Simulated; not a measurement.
RbO: energy along a strain

RbO, Immm, a = 4.201 Å, b = 5.983 Å, c = 7.075 Å (as given, not relaxed at this level: -3.6 GPa, forces to 0.37 eV/Å). The structure is a COD entry; whether it is the stable form wasn't checked. The program: LDA, PAW, 420 eV, Γ-centred 8×8×8 mesh on 4 atoms, Gaussian smearing 0.05 eV; no spin polarisation. Cell vectors (Å): -2.100 2.991 3.538; 2.100 -2.991 3.538; 2.100 2.991 -3.538. The cell is strained by x per cent times the pattern (1 -1 0 0 0 0) in the order xx yy zz yz xz xy (engineering shears), with fractional coordinates held. y is the free energy over the start, V0 = 22.228 Å³/atom.

```
x (%) y (meV/atom)
-4.00         14.60
-3.00          8.72
-2.00          4.29
 0.00          0.00
 1.00          0.25
 3.00          5.97
 4.00             ?
```

**Question.** Fit y = c1 x + c2 x² + c3 x³ to the other rows, get the stiffness along the pattern, and predict the missing energy.

**Answer.** Least squares on the rows shown. y = −0.5578 x + 0.8163 x² + 0.01088 x³. The clamped-ion stiffness p·C·p = 2 × 8.163 eV × 160.2 / 22.228 Å³ = 118 GPa (second derivative at the start, which stands under stress). At x = 4.00 the fit asked for gives 11.53 meV/atom. The run gave 11.64 meV/atom, so the fit is 0.11 meV/atom too low, a small miss on the scale of the series.

Timing: 7 of the runs behind this (LDA single point; inputs of 4 atoms) needed 7.8 to 8 s of wall time each (median 7.9 s), on one thread (processor not recorded). The program was a development build.
